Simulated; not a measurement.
**LaI (P6_3/mmc): exact exchange against the cheap answer**

The task here is to estimate one member of a computed series from the others.

Method: DFT at several levels, plane waves, PAW.

3 further runs of the same task are left out: 1 for a known fault of the program, 1 that didn't finish, 1 set aside as unsound or not needed.

## The starting structure

The structure is hexagonal, space group P6_3/mmc (No. 194). Conventional cell: a = 3.938 Å, b = 3.938 Å, c = 9.667 Å, α = 90.00°, β = 90.00°, γ = 120.00°. La (site symmetry -3m) is surrounded by 6 I at 3.32 Å. I (site symmetry -6m2) is surrounded by 6 La at 3.32 Å.

Coordinates:

```
La I
1.0
     3.93830    0.00000    0.00000
    -1.96915    3.41067    0.00000
     0.00000    0.00000    9.66717
La I
2 2
Direct
  0.00000 0.00000 0.00000
  0.00000 0.00000 0.50000
  0.33333 0.66667 0.25000
  0.66667 0.33333 0.75000
```

An earlier run on this cell at PBE gave 1.10 GPa at 32.463 Å³/atom (8×8×4 mesh), no gap.

The cell stays fixed from here on.

Levels to run, all on a 6×6×2 mesh: PBE; PBE0 form (fraction 0.15); r²SCAN0 form (fraction 0.15); r²SCANh. Hardware: 4 threads of Arm Neoverse V2, shared host.

Set-up of the first run:

input.yaml reads:

```yaml
crystal:
  lattice:
    - [3.9383017112, 0.0, 0.0]
    - [-1.9691508556, 3.4106693297, 0.0]
    - [0.0, 0.0, 9.6671704078]
  atoms:
    - { symbol: La, position: [0.0, 0.0, 0.0] }
    - { symbol: La, position: [0.0, 0.0, 0.5] }
    - { symbol: I, position: [0.3333333333, 0.6666666667, 0.25] }
    - { symbol: I, position: [0.6666666667, 0.3333333333, 0.75] }
basis:
  ecutwfc: 420
  ecutrho_ratio: 4
kpoints:
  mp_grid: { grid: [6, 6, 2] }
hamiltonian:
  xc: pbe
scf:
  occupations: { method: gaussian, width: 0.05 }
output:
  forces: true
  stress: true
  eigenvalues: true
  populations: true
  hubbard: { sites: [{ species: La, l: f }] }
  write_density: true
  write_potential: true
  elf: true
  volumetric_format: npy
```

Launch:

```console
$ dft run input.yaml --threads 4 --pin off --max-ram 6144MiB --backend cpu --events-out ev --progress --plain --runs-dir out
```

Steps of the session up to this table: PBE; PBE0 form (fraction 0.15); r²SCAN0 form (fraction 0.15); r²SCANh.

One table of the session follows, with a row left open; its other results are not shown here.

| level | pressure (GPa) |
| --- | --- |
| PBE | 1.0 |
| PBE0 form (fraction 0.15) | 0.6 |
| r²SCAN0 form (fraction 0.15) | ? |
| r²SCANh | 1.2 |

Q: Estimate the row for r²SCAN0 form (fraction 0.15) from the others.

**Answer.** pressure (GPa): 1.1. In the column «pressure (GPa)» it lies between PBE (1.0) and r²SCANh (1.2).

To keep in mind: «metal» means no gap on the mesh; bands that overlap can still move apart without opening one. Gaps are over this coarse mesh alone, and total energies of different levels can't be compared. The program warned that the SCF threshold is loose for the stress of this hybrid run. For a metal under a hybrid functional this mesh is coarse. Warnings in the runs' records: filled band counts differ across k points, stress scf threshold loose, stress exchange threshold loose.

Run times: 5 timed runs behind this (inputs of 4 atoms) took 2.1 to 58 s of wall time each (median 40 s), on 4 threads of Arm Neoverse V2. For example: PBE single point, 2.1 s; PBE fixed-volume relaxation, 7.3 s; r2SCANh single point, 56 s. This isn't a like-for-like benchmark. The machines were shared with other jobs. The program was a development build.
